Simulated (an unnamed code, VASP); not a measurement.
## Al2Ru in VASP and in the unnamed code

```xyz
6
Lattice="0.0529 3.9973 4.2902 2.4116 0.0229 4.2977 2.3629 3.9769 0.0469" Properties=species:S:1:pos:R:3 pbc="T T T"
Al    1.2351    0.7077    2.2165
Al    1.0491    3.2640    2.2068
Al    2.3461    1.3914    4.3323
Al    2.5607    6.6658    4.1102
Ru    3.6453    6.0152    6.4196
Ru    2.3040    3.9706    4.2330
```

Change from the starting cell: kmesh displaced: [1, 1, 1] Gamma-centred.

Alike in both runs: task single point; functional PBEsol; k mesh 1 × 1 × 1; occupations gaussian, width 0.01 eV; no spin polarisation.

|  | VASP | unnamed code |
| --- | --- | --- |
| version | VASP 6.6.1 | unnamed code |
| potentials or method | VASP PAW PBE potentials, release 64 (Al, Ru_pv) | scalar-relativistic, plane waves, PAW |
| plane-wave cutoff (eV) | 520 | 420 |
| valence electrons in the cell | 40 | 44 |

|  | VASP | unnamed code | unnamed code less VASP |
| --- | --- | --- | --- |
| gap on the k mesh at the Fermi level (eV) | 1.11 | 1.12 | +0.007 |
| least direct gap on the mesh (eV) | 1.11 | 1.12 | +0.007 |
| pressure (GPa) | 15.3 | 15.2 | -0.13 |
| largest component of the traceless stress (GPa) | 14.54 | 14.55 | +0.008 |
| rms of the force components (eV/Å) | 2.410 | 2.394 | -0.0159 |

Atom by atom the forces differ by 0.017 eV/Å (rms over components). The two sets of potentials don't hold the same shells in valence.

Caveats: the k mesh is coarse (spacing up to 1.73 Å⁻¹), so the values aren't converged; so large a pressure means that the cell lies far from this level's equilibrium, or that cutoff or potentials fall short (VASP); the potentials were made for another functional, which shifts forces and pressure (VASP); an odd mesh through Γ misses points on the zone boundary, where band edges often lie.

Time and hardware:

- unnamed code: 1.8 s of wall time on 1 thread of an Intel Xeon at 2.5 GHz (Skylake/Cascade Lake), started by `dft run input.yaml --threads 1 --pin off --max-ram 2560MiB --backend cpu --events-out ev --progress --plain --runs-dir out`.

Each time is that of a single run on a shared host, so it is rough. A run may also have computed things that aren't shown. The unnamed code was a development build. These times show the scale of the cost.
